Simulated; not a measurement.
BiO under changes of volume

One of the cells (21.630 Å³/atom); the others are scaled copies at fixed shape and fractional positions:

```
CELL_PARAMETERS angstrom
1.99990 1.15464 3.12233
-1.99990 1.15464 3.12233
0.00000 -2.30928 3.12233
ATOMIC_POSITIONS crystal
Bi 0.00727 0.00727 0.00727
O 0.26773 0.26773 0.26773
```

The cell comes from a database or a generator and needn't be the stable form of this composition.

- Program: an electronic-structure code
- Functional: PBE
- Potentials or basis: all-electron LAPW, scalar-relativistic
- Cutoff: 318 eV (chosen from the basis error)
- Basis error allowed: 0.0005 eV/atom
- k mesh: 8 × 8 × 8
- Occupations: fermi-dirac, width 0.05 eV
- Spin: no spin polarisation

```csv
volume (Å³/atom),energy over the lowest point (meV/atom),pressure (GPa),largest force (eV/Å)
20.332,?,?,?
20.765,11.65,4.0,0.005
21.197,3.41,2.1,0.004
21.630,0.00,0.4,0.014
22.063,0.92,-1.1,0.022
22.495,5.73,-2.4,0.029
22.928,14.02,-3.7,0.037
```

Task: What does the run at 20.332 Å³/atom give?

Result: Energy over the lowest point 25.28 meV/atom; pressure 6.1 GPa; largest force 0.016 eV/Å.

Worked out: A Birch-Murnaghan fit of order 3 (a polynomial in V^(-2/3)) to the other rows has its minimum at 21.75 Å³/atom with B0 = V·E''(V) = 78 GPa and B' = 4.5 at fixed shape and positions, which overstates the stiffness. It gives 25.32 meV/atom at 20.332 Å³/atom, against the run's 25.28, and -dE/dV = 6.1 GPa, against 6.1.

Energies are extrapolated to zero smearing.

Caveats: an odd number of electrons without spin polarisation forces a metal; a magnetic or distorted state may lie lower.

The runs don't all hold the same shells in valence.

Timing: 7 timed runs behind this (PBE single point; inputs of 2 atoms) took 1.7 to 2 min of wall time each (median 1.8 min), on one thread of Intel Xeon at 2.5 GHz (Skylake/Cascade Lake). Launch command: `dft run input.yaml --threads 1 --pin off --max-ram 3072MiB --backend cpu --events-out ev --progress --plain --runs-dir out`. The hosts were shared with other jobs. The program was a development build.
